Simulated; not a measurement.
## ScF₃ at several levels of theory

One geometry, relaxed with PBE, and single points on it; plane waves with PAW potentials, scalar-relativistic unless the row names spin-orbit coupling. No spin polarisation. Meshes are on the primitive cell of 4 atoms. Gaps are the least over mesh and band path; pressure is positive in compression. Smearing is Gaussian, 0.02 eV. Stresses of the hybrids are converged loosely, to a few tenths of a GPa.

```yaml
crystal:
  lattice:
    - [4.06248, 0.00000, 0.00000]
    - [0.00000, 4.06248, 0.00000]
    - [0.00000, 0.00000, 4.06248]
  atoms:
    - { symbol: Sc, position: [0.00000, 0.00000, 0.00000] }
    - { symbol: F, position: [0.50000, 0.00000, 0.00000] }
    - { symbol: F, position: [0.00000, 0.50000, 0.00000] }
    - { symbol: F, position: [0.00000, 0.00000, 0.50000] }
```

```
level cutoff (eV) k mesh gap (eV) pressure (GPa) rough cost with bands (core-min)
HSE06          420   4×4×4      8.66            -1.9                                 6
```

**Question.** What does PBE0 give on the same cell?

**Answer.**
```json
{"level": "PBE0", "cutoff (eV)": "420", "k mesh": "4×4×4", "gap (eV)": "9.45", "pressure (GPa)": "-2.0", "rough cost with bands (core-min)": "6"}
```

Hardware used for the timed runs behind this: 2 threads of Arm Neoverse N1. The hosts were shared with other jobs. The program was a development build.
